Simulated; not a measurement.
**Ga$_{2}$AsP: generalised stacking fault**

Computed with DFT PBEsol, scalar-relativistic, plane waves, PAW. The runs took a 420 eV cutoff, a Γ-centred 4×7×3 mesh and Gaussian smearing (0.05 eV). No spin polarisation. Energies are free energies at this smearing, counted from the undisturbed cell; pressure is positive in compression.

The undisturbed cell (relaxed at this level; it needn't be the usual structure):

```
Ga P As
1.0
     0.00000    2.26446   -6.40863
    -3.92216    0.00000    0.00000
     1.96108   10.19007    0.00000
Ga P As
6 3 3
Direct
  0.00749 0.33250 0.45745
  0.00749 0.99917 0.79079
  0.00749 0.66583 0.12412
  0.49226 0.16753 0.12750
  0.49226 0.83419 0.46084
  0.49226 0.50086 0.79417
  0.12467 0.20837 0.20919
  0.12467 0.87504 0.54252
  0.12467 0.54170 0.87586
  0.62558 0.04160 0.87565
  0.62558 0.70827 0.20899
  0.62558 0.37494 0.54232
```

The cut lies on the cell's a–b face, a (1 0 -2) plane (indices in the standard cell, whose axes needn't be the Cartesian ones shown) of area 26.66 Å², between layers 2.39 Å apart. Vector c is tilted by f times 1·a − 1·b (length 7.847 Å) with the atoms' Cartesian places fixed: one unrelaxed fault a cell.

```tsv
f	γ (mJ/m²)	shear traction, the slope of γ along the slip (GPa)	gap on the mesh (eV)
0.0000	0	0.0	0.95
0.1000	?	?	0.38
0.2000	?	8.0	0.00
0.3000	1092	-8.1	0.02
0.4000	318	-8.2	0.49
0.5000	-2	?	?
0.6000	310	8.2	0.57
0.7000	1092	8.3	0.00
0.8000	1097	-8.2	0.00
0.9000	320	-8.3	0.51
```

Where the gap reads zero the k-mesh, chosen for the insulator, is on the coarse side.

Question: Give the withheld values.

Answer: γ (mJ/m²) at f = 0.1000: 320; shear traction, the slope of γ along the slip (GPa) at f = 0.1000: 8.3; γ (mJ/m²) at f = 0.2000: 1093; shear traction, the slope of γ along the slip (GPa) at f = 0.5000: -0.1; gap on the mesh (eV) at f = 0.5000: 1.05.

Cost: 10 runs of about 7.3 core-minutes in all, on Intel Xeon 6975P-C (Granite Rapids) (shared hosts).